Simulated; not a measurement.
CsFe2As2: the effect of strain

The system is CsFe2As2.

```
Cs As Fe
1.0
    -1.81748    1.83584    8.00644
     1.81748   -1.83584    8.00644
     1.81748    1.83584   -8.00644
Cs As Fe
1 2 2
Direct
  0.00000 0.00000 0.00000
  0.34437 0.34437 0.00000
  0.65563 0.65563 0.00000
  0.25000 0.75000 0.50000
  0.75000 0.25000 0.50000
```

The cell is a database's computed one.

The cell isn't the ideal one: strained by -1 %.

Alike in all runs:

```yaml
Program: an electronic-structure code
Task: relaxation of the atoms
Functional: PBE
Potentials_or_basis: built-in PAW
Cutoff: "420 eV (not typed: the program's choice for these potentials)"
k_mesh: 7 × 7 × 7
Occupations: fermi-dirac, width 0.05 eV
Spin: collinear spin, ferromagnetic start
Starting_moments: "[0.0, 0.0, 0.0, 3.0, 3.0] μB"
```

Each run relaxes the cell or the atoms first.

```csv
strain,pressure (GPa),moment (μB)
-0.01,?,?
0.01,0.8,1.84
0.02,0.3,1.82
```

Task: What does the run with strain -0.01 give?

Result: Pressure 1.8 GPa; moment 1.90 μB.

Caveats: only a ferromagnetic start was run, and an antiferromagnetic order may lie lower in energy; the thresholds are loose for stress.

Time and hardware: 3 timed runs behind this (PBE relaxation; inputs of 5 atoms) took 79 s to 1.8 min of wall time each, on 2 threads of Arm Neoverse V2. Launch command: `dft run input.yaml --threads 2 --pin off --max-ram 5632MiB --backend cpu --events-out ev --progress --plain --runs-dir out`. The hosts were shared with other jobs. The program was a development build.
